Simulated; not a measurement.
ScPt under pressure

Theory: DFT r2SCAN, scalar-relativistic, plane waves, PAW. Run with 500 eV cutoff, 14×14×14 k-mesh, Gaussian smearing of 0.10 eV, no spin polarisation.

The relaxed crystal:

```
CELL_PARAMETERS angstrom
3.28439 0.00000 0.00000
0.00000 3.28439 0.00000
0.00000 0.00000 3.28439
ATOMIC_POSITIONS crystal
Sc 0.50000 0.50000 0.50000
Pt 0.00000 0.00000 0.00000
```

Cell and atoms are relaxed at each pressure within the symmetry of the start, at zero temperature, so transitions that lower the symmetry aren't seen. The k-mesh given is that at zero pressure and may differ at others. a, b and c are the lengths of the cell vectors above.

Spin–orbit coupling is left out, which can shift energies with elements as heavy as these.

```csv
P (GPa),V (Å³/atom),V/V0,a (Å),b (Å),c (Å)
-1,17.84,1.007,3.292,3.292,3.292
0,17.71,1.000,3.284,3.284,3.284
1,17.60,0.994,3.277,3.277,3.277
4,17.27,0.975,3.257,3.257,3.257
12,16.54,0.934,3.210,3.210,3.210
25,15.62,0.882,3.149,3.149,3.149
50,14.34,0.809,3.061,3.061,3.061
90,12.98,0.732,2.961,2.961,2.961
```

Question: What bulk modulus and pressure derivative fit these points?

Answer: A third-order Birch–Murnaghan fit gives B0 = 153 GPa and B0' = 4.1.

Run times: 8 of the runs behind this (inputs of 2 atoms) needed 32 to 85 s of wall time each (median 60 s), on one thread of Arm Neoverse N1 or Arm Neoverse V2. Among them: r2SCAN cell relaxation, 38 s. The hosts were shared, so the times are rough. The program was a development build.
